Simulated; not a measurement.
A plane-wave DFT run (scalar-relativistic PAW potentials unless the input names others): input and command.

```yaml
crystal:
  lattice:
    - [-3.816551681, 0.0, 0.0]
    - [-1.9082758405, -3.3052307106, 0.0]
    - [-0.4768781325, -0.2753257182, 14.8290392674]
  atoms:
    - { symbol: "N", position: [0.2573502831, 0.2573502831, 0.9121614671] }
    - { symbol: "N", position: [0.2990002831, 0.2990002831, 0.4121614671] }
    - { symbol: "N", position: [0.2635413835, 0.2635413835, 0.8378385329] }
    - { symbol: "N", position: [0.3051913835, 0.3051913835, 0.3378385329] }
    - { symbol: "N", position: [0.6531586165, 0.6531586165, 0.1621614671] }
    - { symbol: "N", position: [0.6115086165, 0.6115086165, 0.6621614671] }
    - { symbol: "N", position: [0.6593497169, 0.6593497169, 0.0878385329] }
    - { symbol: "N", position: [0.6176997169, 0.6176997169, 0.5878385329] }
basis:
  ecutwfc: 420
kpoints:
  mp_grid: { grid: [7, 7, 2] }
hamiltonian:
  xc: pbe
  dispersion: d3bj
scf:
  max_iter: 75
output:
  forces: true
  eigenvalues: true
  stress: true
```

```bash
dft run input.yaml --threads 2 --pin off --max-ram 5120MiB --backend cpu --events-out ev --progress --plain --runs-dir out
```

What will the program do with this input?

The program refuses it, because of no occupation method (scf.occupations: {"method": "gaussian", "width": 0.05} → not typed). With the sound run's settings it is accepted.

Abridged log:
```
Error: YAML parse error: `scf.occupations.method` is required: fixed only where the cell keeps a band gap throughout the run, explicit beside scf.occupations.values (under evaluate: without them), else a smearing such as fermi_dirac (scf.occupations.width is optional; its entry in the input reference gives the default)
```